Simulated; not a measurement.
# Te2W (Pmn2_1): a series of runs, part 2 of 2

**4. Relaxation of cell and atoms, BLYP+D3(BJ)**

File input.yaml:

```yaml
crystal:
  lattice:
    - [3.496, 0.0, 0.0]
    - [0.0, 6.282, 0.0]
    - [0.0, 0.0, 14.07]
  atoms:
    - { symbol: W, position: [0.0, 0.9005, 0.5] }
    - { symbol: W, position: [0.5, 0.0995, 0.0] }
    - { symbol: W, position: [0.5, 0.5414, 0.5149] }
    - { symbol: W, position: [0.0, 0.4586, 0.0149] }
    - { symbol: Te, position: [0.5, 0.8002, 0.36] }
    - { symbol: Te, position: [0.0, 0.1998, 0.86] }
    - { symbol: Te, position: [0.0, 0.8517, 0.1107] }
    - { symbol: Te, position: [0.5, 0.1483, 0.6107] }
    - { symbol: Te, position: [0.5, 0.3559, 0.1551] }
    - { symbol: Te, position: [0.0, 0.6441, 0.6551] }
    - { symbol: Te, position: [0.0, 0.2941, 0.4035] }
    - { symbol: Te, position: [0.5, 0.7059, 0.9035] }
hamiltonian:
  xc: blyp
  pseudopotentials: { kind: paw }
  dispersion: d3bj
kpoints:
  mp_grid: { grid: [8, 5, 2] }
scf:
  occupations: { method: fermi_dirac, width: 0.05 }
output:
  forces: true
  stress: true
relax:
  f_tol: 0.01
  max_steps: 40
  cell: { stress_tol: 0.05 }
```

Potentials or basis: built-in PAW.

The run is started by

```console
$ dft run input.yaml --threads 4 --pin off --max-ram 11264MiB --backend cpu --events-out ev --progress --plain --runs-dir out
```

The log of the run:

```text
Warning: RAYON_NUM_THREADS=4 ignored (pool sized by the plan → 4); use --threads N
Engine: dft, x86_64-unknown-linux-gnu
Pseudopotentials: kind: paw
Pseudopotential: W, paw, valence charge 14, recommended cutoff 420 eV (normal), W.paw
Pseudopotential: Te, paw, valence charge 16, recommended cutoff 420 eV (normal), Te.paw
Functional definition: BLYP
  parameter beta = 0.0042
  parameter a = 0.04918
  parameter b = 0.132
  parameter c = 0.2533
  parameter d = 0.349
  exchange = b88_x(beta = beta)
  correlation = lyp_c(a = a, b = b, c = c, d = d)
Crystal: 12 atoms, lattice volume = 309.004 Å³
Basis set: ecut = 420 eV, 6041 PW (Γ), exchange–correlation on 48×90×192 points (8 copies of the dense FFT grid, shifted against one another)
Bands: 111, of which v1, the nominal top of the filled ones, is band 92 counted from 1 (91 counted from 0)
Symmetry: 4 space group operations
Space group: Pmn21 (ITA 31), of the structure as read, at distance tolerance 6.8e-5 Å
k-points: 30 of 80
Non-local potential: W, projectors of the file, l = 0: 3, l = 1: 2, l = 2: 2, l = 3: 1
Non-local potential: Te, projectors of the file, l = 0: 2, l = 1: 2, l = 2: 2, l = 3: 2
PAW form: soft (Blöchl's): semilocal exchange-correlation on the pseudo side does not see the compensation charge
PAW frozen core: W, regenerated for the run's functional, and the local potential with it (the file was generated under x = pbe(κ = 0.804, μ = 0.2195149727645171), c = pbe(β = 0.06672455060314922))
PAW frozen core: Te, regenerated for the run's functional, and the local potential with it (the file was generated under x = pbe(κ = 0.804, μ = 0.2195149727645171), c = pbe(β = 0.06672455060314922))
PAW one-centre angular grid: W, 590 points (default); XC on 64 Gauss nodes
PAW one-centre angular grid: Te, 590 points (default); XC on 64 Gauss nodes
Initial density: superposition of atomic densities (neutral atoms: chi_scale 0, normalization atom), corrected by the library's trained network
Initial wavefunctions: pseudopotential atomic-orbital guess
Functional: x = b88, c = lyp
SCF iter   1: F=—  HF=-97627.760040 eV  |F-HF|=—  |Δ(HF+E_count)|=         —  Δρ=7.88e-3  dr2=2.40e-1  ethr=1.77e-3  ⟨swp⟩=6.1  Hψ=14053  notcnv=0  defer=10
preconditioner: auto → LDOS  [metal: Δε(μ)=0.027 eV  Ē_g=7.518 eV  σ=0.050 eV  W_gap=0.14  n_scr=88 (ndim 8)  ℏωp=17.9 eV  f_vac=0.033  D(μ)=2.16/eV (n_scr^D=10)  β→1.0]
SCF iter   2: F=—  HF=-97627.782887 eV  |F-HF|=—  |Δ(HF+E_count)|=   2.28e-2  Δρ=4.84e-3  dr2=4.20e-1  ethr=1.30e-4  ⟨swp⟩=3.8  Hψ=7245  notcnv=0  defer=284
SCF iter   3: F=—  HF=-97627.750815 eV  |F-HF|=—  |Δ(HF+E_count)|=   3.21e-2  Δρ=3.80e-3  dr2=2.14e-1  ethr=1.30e-4  ⟨swp⟩=3.0  Hψ=5535  notcnv=0  defer=284
SCF iter   4: F=—  HF=-97627.727215 eV  |F-HF|=—  |Δ(HF+E_count)|=   2.36e-2  Δρ=1.24e-3  dr2=2.70e-2  ethr=1.16e-4  ⟨swp⟩=2.0  Hψ=3817  notcnv=0  defer=284
SCF iter   5: F=—  HF=-97627.723609 eV  |F-HF|=—  |Δ(HF+E_count)|=   3.61e-3  Δρ=2.84e-4  dr2=1.29e-3  ethr=1.47e-5  ⟨swp⟩=2.0  Hψ=3797  notcnv=0  defer=284
SCF iter   6: F=—  HF=-97627.723451 eV  |F-HF|=—  |Δ(HF+E_count)|=   1.58e-4  Δρ=6.62e-5  dr2=4.34e-5  ethr=7.00e-7  ⟨swp⟩=2.0  Hψ=3911  notcnv=0  defer=284
SCF iter   7: F=—  HF=-97627.723546 eV  |F-HF|=—  |Δ(HF+E_count)|=   9.49e-5  Δρ=2.19e-5  dr2=2.71e-6  ethr=2.36e-8  ⟨swp⟩=2.0  Hψ=4068  notcnv=0  defer=284
SCF iter   8: F=-97627.723547 eV  HF=-97627.723546 eV  |F-HF|=3.13e-8  |Δ(HF+E_count)|=   3.20e-7  Δρ=5.04e-6  dr2=6.71e-8  ethr=5.43e-11  ⟨swp⟩=4.0  Hψ=13040  notcnv=0
SCF 1 converged in 8 iterations: F = -97627.723547 eV  dr2 = 6.71e-8
relax step   1: F+E_penalty+E_count = -97627.72354651 eV  Δ(F+E_penalty+E_count) = +0.000e0 eV  max|allowed force component| = 6.018e-1 eV/Å  Δτ_max = 0.0000 Å  P = +0.807 GPa  Ω = 309.004 Å³  (8 SCF iters, dr2 threshold 1.00e-7 eV, accepted)
Crystal: 12 atoms, lattice volume = 293.335 Å³
Basis set: ecut = 420 eV, 5731 PW (Γ), exchange–correlation on 48×90×192 points (8 copies of the dense FFT grid, shifted against one another)
[... 78 lines left out ...]
Initial wavefunctions: pseudopotential atomic-orbital guess (no wavefunctions were taken with the density)
iter 1 solved again at ethr=1.49e-7 eV; its pass at ethr=3.10e-3 eV (dr2=2.75e-4 eV) is discarded
SCF iter   1: F=—  HF=-97627.951053 eV  |F-HF|=—  |Δ(HF+E_count)|=         —  Δρ=1.27e-4  dr2=2.63e-6  ethr=1.49e-7  ⟨swp⟩=3.3  Hψ=22130  notcnv=0
preconditioner: auto → LDOS  [metal: Δε(μ)=0.028 eV  Ē_g=7.503 eV  σ=0.050 eV  W_gap=0.14  n_scr=84 (ndim 8)  ℏωp=18.3 eV  f_vac=0.014  D(μ)=3.00/eV (n_scr^D=10)  β→1.0]
SCF iter   2: F=—  HF=-97627.951772 eV  |F-HF|=—  |Δ(HF+E_count)|=   7.19e-4  Δρ=1.11e-5  dr2=3.23e-7  ethr=1.43e-9  ⟨swp⟩=2.0  Hψ=6094  notcnv=0
SCF iter   3: F=—  HF=-97627.951772 eV  |F-HF|=—  |Δ(HF+E_count)|=   2.97e-7  Δρ=5.24e-6  dr2=2.28e-7  ethr=1.75e-10  ⟨swp⟩=2.0  Hψ=5614  notcnv=0
SCF iter   4: F=—  HF=-97627.951772 eV  |F-HF|=—  |Δ(HF+E_count)|=   8.67e-8  Δρ=1.60e-6  dr2=1.10e-8  ethr=1.24e-10  ⟨swp⟩=2.0  Hψ=4026  notcnv=0
SCF iter   5: F=—  HF=-97627.951772 eV  |F-HF|=—  |Δ(HF+E_count)|=  6.26e-10  Δρ=3.70e-7  dr2=2.98e-10  ethr=5.97e-12  ⟨swp⟩=2.0  Hψ=5613  notcnv=0
SCF iter   6: F=-97627.951772 eV  HF=-97627.951772 eV  |F-HF|=8.73e-11  |Δ(HF+E_count)|=   1.34e-9  Δρ=9.58e-8  dr2=3.80e-11  ethr=1.00e-12  ⟨swp⟩=5.0  Hψ=10747  notcnv=0
SCF 8 converged in 6 iterations: F = -97627.951772 eV  dr2 = 3.80e-11
relax step   8: F+E_penalty+E_count = -97627.95177194 eV  Δ(F+E_penalty+E_count) = +2.428e-3 eV  max|allowed force component| = 5.321e-3 eV/Å  Δτ_max = 0.0000 Å  P = -0.025 GPa  Ω = 296.383 Å³  stress off target by 3.45e-2 GPa  SCF on the basis re-selected at this cell (its energy is not comparable with the rows above)  (6 SCF iters)
basis re-selected at this cell: Δ(F+E_penalty+E_count) = +2.428e-3 eV, ΔP = -0.004 GPa vs the last step (what re-selecting the basis moved, of the pressure what is left beyond the Pulay correction that the steps carried, after the strain that the cell walked since its last selection, with what the two solves' SCF thresholds leave and, on support functions, any second-order correction that the steps lacked; it is no measure of the basis error at this ecutwfc). The dense FFT grid was sized anew with the basis: this SCF ran on 24×45×90 points, the steps before it on 24×45×96, so part of this shift can come from that change (see relax.cell in the input reference). This SCF's stress stands 3.45e-2 GPa from its target on what of the cell is left free (relax.cell.stress_tol is 5.00e-2 GPa) and its largest allowed force component is 5.32e-3 eV/Å (relax.f_tol is 1.00e-2 eV/Å): within both
SCF converged after 6 iterations
Free energy (F): -97627.951772 eV
Harris-Foulkes:  -97627.951772 eV  (|F-HF|=8.73e-11)
Internal energy: -97627.926889 eV  (E = F + TS)
E sigma→0 (E₀):  -97627.939330 eV
Entropy (-TS):   -0.024883 eV (-2.074 meV/atom)
Fermi energy:    13.943180 eV
--- Per-component energies (eV) ---
  E_band       = -2276.353188
  E_kinetic    = 3267.779599
  E_local      = -13127.351676  (includes V_loc(G=0)·N_el)
  E_nonlocal   = -2489.690228
  E_hartree    = 7675.242449
  E_xc         = -2036.394277
  E_vxc        = -1753.683402  (∫ρ·V_xc dr)
  E_paw        = -71816.889133  (= ΣΔE_a)
  E_vpaw       = -3523.890029  (= ΣTr[D̂ρ^β])
  E_aug_tail   = -0.001797  (compensation charges beyond the density's cutoff)
  E_ewald      = -19085.802056
  E_disp       = -15.359024  (pairwise vdW)
  E_core_change = 0.539254  (= ΣΔE_core)
  E_smearing   = -0.024883  (= −TS)
  E_closure    = -0.000000  (closes the sum)
  Σ components = -97627.951772   (vs F -97627.951772, Δ=0.00e0)
--- Forces (eV/Å), atoms counted from 1 ---
  atom   1  W      0.00000000    -0.00161500     0.00359718
  atom   2  W      0.00000000     0.00161500     0.00359718
  atom   3  W      0.00000000     0.00037591    -0.00273979
  atom   4  W      0.00000000    -0.00037591    -0.00273979
  atom   5  Te     0.00000000     0.00299540     0.00052531
  atom   6  Te     0.00000000    -0.00299540     0.00052531
  atom   7  Te     0.00000000    -0.00393943    -0.00039181
  atom   8  Te     0.00000000     0.00393943    -0.00039181
  atom   9  Te     0.00000000     0.00365813    -0.00176568
  atom  10  Te     0.00000000    -0.00365813    -0.00176568
  atom  11  Te     0.00000000    -0.00532077     0.00077445
  atom  12  Te     0.00000000     0.00532077     0.00077445
  max |Σ_I F_I| component: 6.69e-7 eV/Å
--- Stress (GPa, compression-positive) ---
       -0.018848       0.000000       0.000000
        0.000000      -0.034486       0.000000
        0.000000       0.000000      -0.021813
  P = ⅓ Tr σ = -0.0250 GPa (-0.250 kbar)
--- Relaxed structure (7 steps of the walk, 6 accepted, 1 SCFs on fresh bases) ---
  F+E_penalty+E_count = -97627.95177194 eV   max|allowed force component| = 5.321e-3 eV/Å   (the final SCF, on the basis selected at the relaxed cell)
  cell:  # Å, volume = 296.3826 Å³
    - [3.5398899587125054, 0.0, 0.0]
    - [0.0, 6.290152242369772, 0.0]
    - [0.0, 0.0, 13.31072913514885]
  atoms:
    - { symbol: W, position: [0.0, 0.8949937850992817, 0.49945657119488407] }
    - { symbol: W, position: [0.5, 0.1050062149007184, -0.0005434288051159084] }
    - { symbol: W, position: [0.5, 0.5393574655364944, 0.5153932553920508] }
    - { symbol: W, position: [0.0, 0.46064253446350556, 0.015393255392050702] }
    - { symbol: Te, position: [0.5, 0.8004777496692275, 0.35024533699619453] }
    - { symbol: Te, position: [0.0, 0.19952225033077253, 0.8502453369961943] }
    - { symbol: Te, position: [0.0, 0.8580865913297675, 0.11576521313904707] }
    - { symbol: Te, position: [0.5, 0.1419134086702326, 0.6157652131390471] }
    - { symbol: Te, position: [0.5, 0.3613693960993204, 0.16463633508208111] }
    - { symbol: Te, position: [0.0, 0.6386306039006798, 0.664636335082081] }
    - { symbol: Te, position: [0.0, 0.2919082280373464, 0.3987032881957426] }
    - { symbol: Te, position: [0.5, 0.7080917719626535, 0.8987032881957424] }
```

Run time: 4.4 min. Hardware: 4 threads of Intel Xeon at 2.50GHz (Skylake/Cascade Lake), shared host; peak memory 1.5 GiB.

Results:

```
Free energy                            : -97627.9518 eV
Relaxed volume                         : 24.70 Å³/atom
Relaxed cell                           : a = 3.540 Å, b = 6.290 Å, c = 13.311 Å, α = 90.00°, β = 90.00°, γ = 90.00°
Space group after relaxing (to 0.05 Å) : Pmn2_1 (No. 31)
Energy gained by relaxing              : 19.0 meV/atom
Ionic steps                            : 7
Pressure after relaxing                : 0.0 GPa
Largest force after relaxing           : 0.005 eV/Å
```

Forces on the atoms (eV/Å):
```
W    0.000 -0.002  0.004
W    0.000  0.002  0.004
W    0.000  0.000 -0.003
W    0.000  0.000 -0.003
Te   0.000  0.003  0.001
Te   0.000 -0.003  0.001
Te   0.000 -0.004  0.000
Te   0.000  0.004  0.000
Te   0.000  0.004 -0.002
Te   0.000 -0.004 -0.002
Te   0.000 -0.005  0.001
Te   0.000  0.005  0.001
```

The path:
```csv
step,energy change (eV),largest force (eV/Å),volume (Å³)
1,0.0000,0.6064,309.00
2,-0.1784,0.0610,302.45
3,-0.2152,0.3566,295.84
4,-0.2289,0.0700,296.47
5,-0.2303,0.0348,296.04
6,-0.2307,0.0054,296.38
7,-0.2282,0.0054,296.38
```

Final structure:
```
W Te
1.0
     3.53989    0.00000    0.00000
     0.00000    6.29015    0.00000
     0.00000    0.00000   13.31073
W Te
4 8
Direct
  0.00000 0.89499 0.49946
  0.50000 0.10501 0.99946
  0.50000 0.53936 0.51539
  0.00000 0.46064 0.01539
  0.50000 0.80048 0.35025
  0.00000 0.19952 0.85025
  0.00000 0.85809 0.11577
  0.50000 0.14191 0.61577
  0.50000 0.36137 0.16464
  0.00000 0.63863 0.66464
  0.00000 0.29191 0.39870
  0.50000 0.70809 0.89870
```

Caveat: the plane-wave basis is chosen anew once the cell has moved, so the energies of steps on either side of that aren't comparable; the PAW data sets come from PBE, with cores solved anew for the run's functional, which leaves a small shift of forces and pressure. The run has no spin-orbit coupling, so splittings on Te, W are missing.

**5. Summary**

| task | level | cell | smearing | pressure (GPa) | relaxed volume (Å³/atom) | largest force (eV/Å) |
| --- | --- | --- | --- | --- | --- | --- |
| relaxation of cell and atoms | BLYP+D4 | relaxed | fermi-dirac 0.05 eV | 0.0 | 25.36 | - |
| single point | PBE | as given | gaussian 0.015 eV | 2.5 | - | 0.22 |
| relaxation of cell and atoms | BLYP+D3(BJ) | relaxed | fermi-dirac 0.05 eV | 0.0 | 24.70 | 0.01 |

Alike in all rows: potentials or basis built-in PAW; no spin polarisation; k mesh 8 × 5 × 2; cutoff (eV) 420.

Caveats: the plane-wave basis is chosen anew once the cell has moved, so the energies of steps on either side of that aren't comparable (some runs); the PAW data sets come from PBE, with cores solved anew for the run's functional, which leaves a small shift of forces and pressure (some runs); this functional lacks dispersion, which binds the layers, so the pressure and a relaxed spacing across them are unreliable (some runs).

Total energies depend on the potentials used, so only differences within one code and one set of settings carry meaning.
